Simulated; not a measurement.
# NiO2: properties at the relaxed cell

An exercise on one series of results from a longer session: the logs are not shown, and one member is left open.

Program: an electronic-structure code. Level of theory: DFT PBE+D3(BJ), scalar-relativistic, plane waves, PAW. These are calculated values, not measurements.

2 further runs of the same task are left out: 2 set aside as unsound or not needed.

### The starting structure

The structure is monoclinic, space group C2/m (No. 12). The conventional cell has a = 4.873 Å, b = 2.814 Å, c = 4.761 Å, α = 90.00°, β = 109.74°, γ = 90.00°. Ni (site symmetry 2/m) is surrounded by 6 O at 1.88 Å. Around O (site symmetry m) lie 3 Ni at 1.88 Å.

Cell or atoms stand a little off a more symmetric structure (R-3m at a tolerance of 0.3 Å), so results at this geometry aren't those of that ideal crystal.

Structure file:

```
CELL_PARAMETERS angstrom
2.43665 -1.40682 -0.00038
2.43665 1.40682 -0.00038
-1.60732 0.00000 4.48146
ATOMIC_POSITIONS crystal
Ni 0.00000 0.00000 0.00000
O 0.73597 0.73597 0.21012
O 0.26403 0.26403 0.78988
```

It is the result of an earlier relaxation at this level (volume 10.24 Å³/atom; gap on the mesh: 0.94 eV).

Set-up of the first run:

input.yaml

```yaml
crystal:
  lattice:
    - [2.4120391315, -1.3926083186, -0.0003797548]
    - [2.4120391315, 1.3926083186, -0.0003797548]
    - [-1.5910816792, 0.0, 4.4361863561]
  atoms:
    - { symbol: Ni, position: [0.0, 0.0, 0.0] }
    - { symbol: O, position: [0.7359720342, 0.7359720342, 0.2101184395] }
    - { symbol: O, position: [0.2640279658, 0.2640279658, 0.7898815605] }
basis:
  ecutwfc: 420
kpoints:
  mp_grid: { grid: [12, 12, 6] }
hamiltonian:
  xc: pbe
  dispersion: d3bj
scf:
  occupations: { method: gaussian, width: 0.02 }
output:
  forces: true
  stress: true
  eigenvalues: true
relax:
  adjacent_minimum: "off"
  f_tol: 0.01
  max_steps: 30
  cell: { stress_tol: 0.1, fix: [volume] }
```

Steps of the session up to this table: Volume × 0.97; The cell scaled to 1.03 of its volume; The cell scaled to 0.94 of its volume; Volume × 1.06; Point at V/V0 = 0.91; Point at V/V0 = 1.10; Volume × 0.88.

One of the session's tables, all rows but one given; the rest of the session is left out.

It belongs to the step «Fit of the equation of state». 

```
volume (Å³/atom)  energy above the lowest point (meV/atom)  pressure (GPa)  gap on the mesh (eV)
           9.012                                      28.0            9.50                  0.83
           9.319                                         ?               ?                     ?
           9.626                                       5.1            3.11                  0.88
           9.934                                       1.1            1.24                  0.91
          10.241                                       0.0           -0.03                  0.94
          10.548                                       0.9           -0.86                  0.98
          10.855                                       3.0           -1.32                  1.01
          11.265                                       6.7           -1.62                  1.06
```

Q: Estimate the row for volume (Å³/atom) = 9.319 from the others.

Worked estimate for «energy above the lowest point (meV/atom)». A straight line through the neighbours (9.012, 28.0) and (9.626, 5.1) gives 28.0 + (5.1 − 28.0) × (9.319 − 9.012) / (9.626 − 9.012) = 16.5; a parabola fitted to 3 rows on both sides gives 14.1.

**Answer.** energy above the lowest point (meV/atom): 13.5; pressure (GPa): 5.80; gap on the mesh (eV): 0.86. In «energy above the lowest point (meV/atom)» the line misses by +3.0 and the parabola by +0.6.

Wall-clock times with 3 atoms in the input, where recorded: PBE+D3(BJ) cell relaxation, 27 s on 2 threads of Intel Xeon Platinum 8259CL (Skylake/Cascade Lake); PBE+D3(BJ) fixed-volume relaxation (7 runs), 56 to 73 s each on one thread (processor not recorded). This isn't a like-for-like benchmark. Some hosts were shared, so the times are rough. The program was a development build.
